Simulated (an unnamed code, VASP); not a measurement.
**CsI in VASP and in the unnamed code**

INCAR

```
SYSTEM = CsI
PREC = Accurate
ENCUT = 520
EDIFF = 1E-6
ISMEAR = 0
SIGMA = 0.05
LREAL = .False.
LASPH = .True.
NELM = 80
ALGO = Normal
ISIF = 2
LWAVE = .False.
LCHARG = .False.
GGA = PS
NBANDS = 15
```

Contents of KPOINTS:

```
regular mesh
0
Gamma
  6 6 6
  0 0 0
```

The input POSCAR:

```
CsI
1.0
    4.5667000000      0.0000000000      0.0000000000
    0.0000000000      4.5667000000      0.0000000000
    0.0000000000      0.0000000000      4.5667000000
Cs I
1 1
Direct
   -0.0656929511     -0.0328464756      0.0000000000
    0.5000000000      0.5000000000      0.5000000000
```

Input for the unnamed code:

```yaml
crystal:
  lattice:
    - [4.5667, 0.0, 0.0]
    - [0.0, 4.5667, 0.0]
    - [0.0, 0.0, 4.5667]
  atoms:
    - { symbol: Cs, position: [-0.0656929511, -0.0328464756, 0.0] }
    - { symbol: I, position: [0.5, 0.5, 0.5] }
basis:
  ecutwfc: 420
kpoints:
  mp_grid: { grid: [6, 6, 6] }
hamiltonian:
  xc: pbesol
scf:
  occupations: { method: gaussian, width: 0.05 }
output:
  forces: true
  stress: true
  eigenvalues: true
```

Alike in both runs: task single point; functional PBEsol; k mesh 6 × 6 × 6; occupations gaussian, width 0.05 eV; no spin polarisation.

```csv
,VASP,unnamed code
version,VASP 6.6.1,unnamed code
potentials or method,"VASP PAW PBE potentials, release 64 (Cs_sv, I)","scalar-relativistic, plane waves, PAW"
plane-wave cutoff (eV),520,420
valence electrons in the cell,16,26
```

|  | VASP | unnamed code | unnamed code less VASP |
| --- | --- | --- | --- |
| gap on the k mesh at the Fermi level (eV) | 3.74 | 3.75 | +0.012 |
| least direct gap on the mesh (eV) | 3.81 | 3.82 | +0.010 |
| pressure (GPa) | -0.1 | -0.1 | -0.01 |
| largest component of the traceless stress (GPa) | 0.31 | 0.30 | -0.006 |
| rms of the force components (eV/Å) | 0.143 | 0.140 | -0.0032 |

Atom by atom the forces differ by 0.003 eV/Å (rms over components). The two sets of potentials don't hold the same shells in valence.

Caveats: the PAW data sets were made with another functional, which shifts forces and pressure a little (VASP); spin-orbit coupling is left out, which moves the levels of the heavy elements. A k mesh can miss the band edges.
